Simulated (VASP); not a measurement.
Input of a VASP 6.6.1 run:

File INCAR:

```
SYSTEM = MgSiN2
ALGO = Normal ; EDIFF = 1E-6
ENCUT = 520 ; GGA = PE
ICORELEVEL = 1 ; ISIF = 2
ISMEAR = 0 ; LASPH = .TRUE.
LCHARG = .FALSE. ; LREAL = .FALSE.
LUSENCCL = .FALSE. ; LWAVE = .FALSE.
NBANDS = 46 ; NELM = 80
PREC = Accurate ; SIGMA = 0.03
```

File KPOINTS:

```
k-points
0
G
  6 4 6
  0 0 0
```

The input POSCAR:

```
MgSiN2                                  
1.0
    5.3070313394      0.0000000000      0.0000000000
    0.0000000000      6.4941190675      0.0000000000
    0.0000000000      0.0000000000      5.0260928881
  Mg              Si              N             
     4     4     8
Direct
     0.0847282220096132    0.6228222480611862    0.9880998226964091
     0.9152717779903867    0.3771777519388138    0.4880998226964091
     0.4152717779903868    0.1228222480611862    0.4880998226964091
     0.5847282220096133    0.8771777519388138    0.9880998226964091
     0.0699813128944422    0.1254372743928321    0.9995428480014777
     0.9300186871055578    0.8745627256071680    0.4995428480014778
     0.4300186871055578    0.6254372743928320    0.4995428480014778
     0.5699813128944422    0.3745627256071679    0.9995428480014777
     0.0484084581668765    0.0954492892797774    0.3464111210091188
     0.9515915418331234    0.9045507107202226    0.8464111210091189
     0.4515915418331235    0.5954492892797774    0.8464111210091189
     0.5484084581668766    0.4045507107202226    0.3464111210091188
     0.1094091704045164    0.6554720051385355    0.4099462082930083
     0.8905908295954836    0.3445279948614645    0.9099462082930011
     0.3905908295954836    0.1554720051385355    0.9099462082930011
     0.6094091704045164    0.8445279948614645    0.4099462082930083
```

The input KPOINTS_OPT:

```
explicit points
188
Reciprocal
 0.0000000000  0.0000000000  0.0000000000 1
 0.0000000000  0.0000000000  0.0357142857 1
 0.0000000000  0.0000000000  0.0714285714 1
 0.0000000000  0.0000000000  0.1071428571 1
 0.0000000000  0.0000000000  0.1428571429 1
 0.0000000000  0.0000000000  0.1785714286 1
[... 180 lines left out ...]
 0.5000000000  0.0000000000  0.0000000000 1
 0.0000000000  0.5000000000  0.0000000000 1
```

Potentials or basis: VASP PAW PBE potentials, release 64 (Mg, Si, N).

Command:

```sh
$ cat potpaw_PBE.64/Mg/POTCAR potpaw_PBE.64/Si/POTCAR potpaw_PBE.64/N/POTCAR > POTCAR
$ mpirun -np 1 vasp_std > vasp.out
```

Predict the band gap along the path.

4.00 eV, indirect (least direct gap 4.41 eV).

Predict the band gap on the k mesh.

4.00 eV, indirect (least direct gap 4.41 eV).

What does it give for the pressure?

0.1 GPa.

Levels at the corners of the path, in eV from the valence-band top:
```csv
point,band 29,band 30,band 31,band 32,band 33,band 34,band 35,band 36
Γ,-0.65,-0.55,-0.49,-0.41,4.00,5.39,5.55,5.99
X,-0.67,-0.67,-0.42,-0.42,5.29,5.29,5.80,5.80
X,-0.67,-0.67,-0.42,-0.42,5.29,5.29,5.80,5.80
S,-0.46,-0.46,-0.46,-0.46,5.34,5.34,5.34,5.34
S,-0.46,-0.46,-0.46,-0.46,5.34,5.34,5.34,5.34
Y,-0.44,-0.44,-0.41,-0.41,5.13,5.13,6.02,6.02
Y,-0.44,-0.44,-0.41,-0.41,5.13,5.13,6.02,6.02
Γ,-0.65,-0.55,-0.49,-0.41,4.00,5.39,5.55,5.99
Γ,-0.65,-0.55,-0.49,-0.41,4.00,5.39,5.55,5.99
Z,-0.76,-0.76,-0.75,-0.75,5.15,5.15,5.69,5.69
Z,-0.76,-0.76,-0.75,-0.75,5.15,5.15,5.69,5.69
U,-0.76,-0.76,0.00,0.00,5.90,5.90,6.42,6.42
U,-0.76,-0.76,0.00,0.00,5.90,5.90,6.42,6.42
R,-0.41,-0.41,-0.37,-0.37,5.39,5.39,6.17,6.17
R,-0.41,-0.41,-0.37,-0.37,5.39,5.39,6.17,6.17
T,-0.64,-0.64,-0.38,-0.38,6.11,6.11,6.34,6.34
T,-0.64,-0.64,-0.38,-0.38,6.11,6.11,6.34,6.34
Z,-0.76,-0.76,-0.75,-0.75,5.15,5.15,5.69,5.69
Y,-0.44,-0.44,-0.41,-0.41,5.13,5.13,6.02,6.02
T,-0.64,-0.64,-0.38,-0.38,6.11,6.11,6.34,6.34
U,-0.76,-0.76,0.00,0.00,5.90,5.90,6.42,6.42
X,-0.67,-0.67,-0.42,-0.42,5.29,5.29,5.80,5.80
S,-0.46,-0.46,-0.46,-0.46,5.34,5.34,5.34,5.34
R,-0.41,-0.41,-0.37,-0.37,5.39,5.39,6.17,6.17
```

Timing: the PBE band structure behind this (16 atoms in its input) took 20 min on one NVIDIA H100 GPU, with one MPI rank of AMD EPYC 7R13 (Zen 3). The host and GPU were shared with other jobs.
